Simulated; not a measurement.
Runs of the program on BaF2 (Frankdicksonite). It takes space group Fm-3m (No. 225, cubic). The conventional cell has a = 6.200 Å, b = 6.200 Å, c = 6.200 Å, α = 90.00°, β = 90.00°, γ = 90.00°. Ba (site symmetry m-3m) is surrounded by 8 F at 2.68 Å. F (site symmetry -43m) is surrounded by 4 Ba at 2.68 Å.

| task | level | spin | cell | k mesh | smearing | broadening | gap on the mesh (eV) | pressure (GPa) | relaxed volume (Å³/atom) |
| --- | --- | --- | --- | --- | --- | --- | --- | --- | --- |
| Born charges and dielectric tensor | PBEsol | off | as given | 8 × 8 × 8 | fixed | - | (a) | - | - |
| relaxation of cell and atoms | revPBE+D4 | off | relaxed | 8 × 8 × 8 | gaussian 0.1 eV | - | 6.97 | 0.0 | 20.53 |
| relaxation of cell and atoms | PBEsol+D4 | off | relaxed | 8 × 8 × 8 | fermi-dirac 0.05 eV | - | (b) | 0.0 | 19.08 |
| relaxation of cell and atoms | PBEsol+D3(BJ) | off | relaxed | 8 × 8 × 8 | fermi-dirac 0.05 eV | - | 6.91 | 0.0 | 18.87 |
| optical spectrum | revPBE+D3(BJ) | SOC, no magnetisation | as given | 6 × 6 × 6 | fermi-dirac 0.02 eV | 0.2 eV | (c) | - | - |

Alike in all rows: potentials or basis built-in PAW; cutoff (eV) 420.

Fill in the values left out.

(a) 6.70; (b) 6.87; (c) 7.13.

Caveats: the PAW data sets come from PBE, with cores solved anew for the run's functional, which leaves a small shift of forces and pressure; spin-orbit coupling is left out, which moves the levels of the heavy elements (some runs); the plane-wave basis is chosen anew once the cell has moved, so the energies of steps on either side of that aren't comparable (some runs); spectra need much finer meshes, so this one isn't converged (some runs); independent-particle spectra lack excitons (some runs).

A k mesh can miss the band edges, and rows without SOC leave out spin-orbit coupling on Ba.

Runs at the PBE level aren't shown here.

Time and hardware: 5 timed runs behind this (inputs of 3 atoms) took 2.2 to 23 s of wall time each (median 2.9 s), on 2 threads of AMD EPYC 9R45 (Zen 5). Of these: PBEsol+D3(BJ) cell relaxation, 2.2 s; PBEsol+D4 cell relaxation, 2.4 s; revPBE+D4 cell relaxation, 2.9 s. Launch command: `dft run input.yaml --threads 2 --pin off --max-ram 5632MiB --backend cpu --events-out ev --progress --plain --runs-dir out`. This isn't a like-for-like benchmark. The hosts were shared, so the times are rough. The program was a development build.
